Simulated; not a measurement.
CO on a (101) slab of TaN (P-6m2 (No. 187)), 8 planes, outer planes N (top) and Ta (bottom), 1 a cell of 45.0 Å², relaxed and still whole (its atoms last):

```xyz
34
Lattice="5.8570 0.0000 0.0000 -2.9285 7.6762 0.0000 0.0000 0.0000 25.1780" Properties=species:S:1:pos:R:3 pbc="T T T"
Ta   -1.4643    7.1537    8.0000
Ta    0.0000    3.3156    8.0000
Ta    1.4643    7.1537    8.0000
Ta    2.9285    3.3156    8.0000
N     2.9285    5.5140    8.3173
N     4.3928    1.6759    8.3173
N     0.0000    5.5140    8.3173
N     1.4643    1.6759    8.3173
Ta   -1.4643    4.9915    9.9036
Ta    0.0000    1.1534    9.9036
Ta    1.4643    4.9915    9.9036
Ta    2.9285    1.1534    9.9036
N     2.9285    3.3517   10.2208
N     1.4643    7.1898   10.2208
N     0.0000    3.3517   10.2208
N    -1.4643    7.1898   10.2208
Ta    4.3945    2.8515   11.8189
Ta    2.9334    6.6791   11.8401
Ta    1.4663    2.8595   11.8287
Ta   -0.0025    6.6774   11.8408
N     2.9267    1.1973   12.1079
N     1.4523    5.0366   12.1845
N     0.0100    1.1967   12.1060
N    -1.4593    5.0230   12.1664
Ta    4.3992    0.6275   13.6962
Ta    2.9698    4.4641   13.7891
Ta    1.4727    0.7051   13.7051
Ta   -0.0109    4.4323   13.7813
N    -0.0139    6.9180   13.9699
N     1.4886    2.9300   13.9755
N     2.9595    6.9113   13.9712
N     4.4272    2.8484   13.8876
C     1.3189   -3.0845   15.4157
O     2.3789   -3.1679   16.0076
```

Theory: DFT PBE+D3(BJ), scalar-relativistic, plane waves, PAW. Plane waves to 420 eV, a k mesh through Γ of 4×3×1 on the computed 34-atom cell and Gaussian smearing (0.10 eV); no spin polarisation. The cell repeats along c with a dipole correction in the vacuum.

It binds with 1.98 eV a molecule against the clean slab and the free molecule (no zero-point or thermal terms); its shortest contact is C–Ta 2.07 Å. Take first-order desorption with no barrier to adsorption, no reaction on the face and an assumed prefactor of 10^13 s⁻¹.

(1) How long does a molecule stay at 473 K?

(2) Where does its peak lie in a desorption experiment heated at 2 K/s?

(3) Is this physisorption or chemisorption?

The molecule may also break up before it leaves, which wasn't tried.

## Answers

(1) τ = ν⁻¹·exp(E/k_BT) with k_BT = 0.0408 eV: E/k_BT = 48.6, so τ ≈ 1×10^8 s. It doesn't desorb at this temperature.

(2) The peak obeys E/(k_B·T_p²) = (ν/β)·exp(−E/k_BT_p). Solving gives T_p ≈ 711 K (E/k_BT_p = 32.3). An error of 0.1 eV in E moves it by about 36 K, and larger molecules have larger prefactors, which lowers it.

(3) The tightest contact, C–Ta 2.07 Å, is 0.84 times the sum of covalent radii, and deformation and lateral interaction add up to +0.60 eV. This is chemisorption.

The reference crystal is a form of TaN, which isn't its usual structure.

Wall time of the runs, where recorded: PBE+D3(BJ) cell relaxation (2 atoms), 9.6 s on 4 threads; PBE+D3(BJ) single point (3 runs, 2 to 34 atoms), 2.1 to 33 s each on 4 threads; PBE+D3(BJ) relaxation (4 runs, 2 to 34 atoms), 44 s to 30 min each on 1 to 4 threads. They ran on Intel Xeon 6975P-C (Granite Rapids), where recorded. Launch command of the longest: `dft run input.yaml --threads 4 --pin off --max-ram 10240MiB --backend cpu --events-out ev --progress --plain --runs-dir out`. The times give a sense of scale, and aren't a controlled comparison. Some hosts were shared, and the program was a development build.
